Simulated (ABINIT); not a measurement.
Runs of ABINIT 10.8.3 (patched build) on RbAu. Symmetry: Pm-3m, No. 221, cubic system. Conventional cell: a = 4.098 Å, b = 4.098 Å, c = 4.098 Å, α = 90.00°, β = 90.00°, γ = 90.00°. Au (site symmetry m-3m) has 8 Rb at 3.55 Å as nearest neighbours. Around Rb (site symmetry m-3m) lie 8 Au at 3.55 Å. 

```csv
task,level,potentials or basis,cell,cutoff (eV),fine-grid cutoff,gap on the mesh (eV),pressure (GPa)
band structure,PBEsol,PseudoDojo NC SR PBEsol v0.4.1 standard,as given,1034,-,-,-0.8
single point,PBEsol,PseudoDojo NC SR PBEsol v0.4.1 standard,"atoms moved at random, drawn with an rms of 0.05 Å",1034,-,1.05,-0.8
single point,PBEsol,PseudoDojo NC SR PBEsol v0.4.1 standard,as given,1034,-,1.05,-0.8
band structure,TB-mBJ,JTH PAW LDA v2.0,as given,653,1251.72 eV,1.33,-
band structure,r2SCAN,JTH PAW PBE v2.0,as given,653,1251.72 eV,-,0.1
band structure,LDA,JTH PAW LDA v2.0,as given,544,1088.46 eV,-,(a)
```

Alike in all rows: no spin polarisation; k mesh 7 × 7 × 7; smearing fermi-dirac 0.05 eV.

Estimate the missing entries.

(a) -2.2.

Caveats: spin-orbit coupling is left out, which moves the levels of the heavy elements; an odd mesh through Γ misses points on the zone boundary, where band edges often lie (some runs); the PAW data sets were made with another functional, which shifts forces and pressure a little (some runs); the constant c of TB-mBJ comes from the pseudo density here, which moves gaps by up to 0.3 eV between sets of potentials (some runs); the mesh misses the band edges, which the band path finds closer together (some runs).

A k mesh can miss the band edges, and the runs leave out spin-orbit coupling on Au, Rb.

The runs don't all hold the same shells in valence.

Wall-clock times with 2 atoms in the input: LDA band structure, 12 s; PBEsol band structure, 31 s; PBEsol single point (2 runs), 13 s to 1.7 min each; r2SCAN band structure, 59 s; TB-mBJ band structure, 2.9 min. They ran on 4 MPI ranks of Intel Xeon 6975P-C (Granite Rapids). Launch command: `mpirun --bind-to none -np 4 abinit run.abi > log 2>&1`. This isn't a like-for-like benchmark. The hosts were shared, so the times are rough.
